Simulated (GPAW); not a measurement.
**CaHCl: single point with PBE**

CaHCl:

```
Ca Cl H
1.0
     3.85100    0.00000    0.00000
     0.00000    3.85100    0.00000
     0.00000    0.00000    6.86100
Ca Cl H
2 2 2
Direct
  0.50000 0.00000 0.85400
  0.00000 0.50000 0.14600
  0.50000 0.00000 0.30500
  0.00000 0.50000 0.69500
  0.50000 0.50000 0.00000
  0.00000 0.00000 0.00000
```

```json
{
  "Program": "GPAW 26.7.0",
  "Task": "single point",
  "Functional": "PBE",
  "Potentials or basis": "GPAW PAW data sets (gpaw-data 1.2.1)",
  "Cutoff": "600 eV",
  "Basis": "pw",
  "k mesh": "7 × 7 × 4",
  "Occupations": "fermi-dirac, width 0.05 eV",
  "Spin": "no spin polarisation",
  "Maxiter": "150"
}
```

```yaml
Pressure: 4.2 GPa
Largest_force: 1.169 eV/Å
Band_gap_on_the_k_mesh: 4.35 eV, direct
```

Forces on the atoms (eV/Å):
```
Ca   0.000  0.000 -1.169
Ca   0.000  0.000  1.169
Cl   0.000  0.000  0.445
Cl   0.000  0.000 -0.445
H    0.000  0.000  0.000
H    0.000  0.000  0.000
```

Stress tensor (GPa, compression positive):
```
3.31 0.00 0.00
0.00 3.31 0.00
0.00 0.00 5.90
```

Levels at points of the mesh, in eV from the valence-band top:
```
           k point  band 14  band 15  band 16  band 17  band 18  band 19  band 20  band 21  band 22  band 23
(0.00, 0.00, 0.00)    -1.97    -1.70    -1.70    -1.34    -0.91     4.52     4.96     4.96     5.12     5.66
(0.00, 0.00, 0.50)    -2.02    -1.65    -1.65    -1.34     0.00     4.35     4.82     5.01     5.01     5.68
```

It took 59 s on 1 thread of Arm Neoverse V2 (shared host), peak memory 0.24 GiB.

Caveat: an odd mesh through Γ misses points on the zone boundary, where band edges often lie; forces of over 1 eV/Å show positions far from the minimum, so gaps and moduli don't describe the material at rest. As with any semilocal functional, this PBE gap is likely too small.
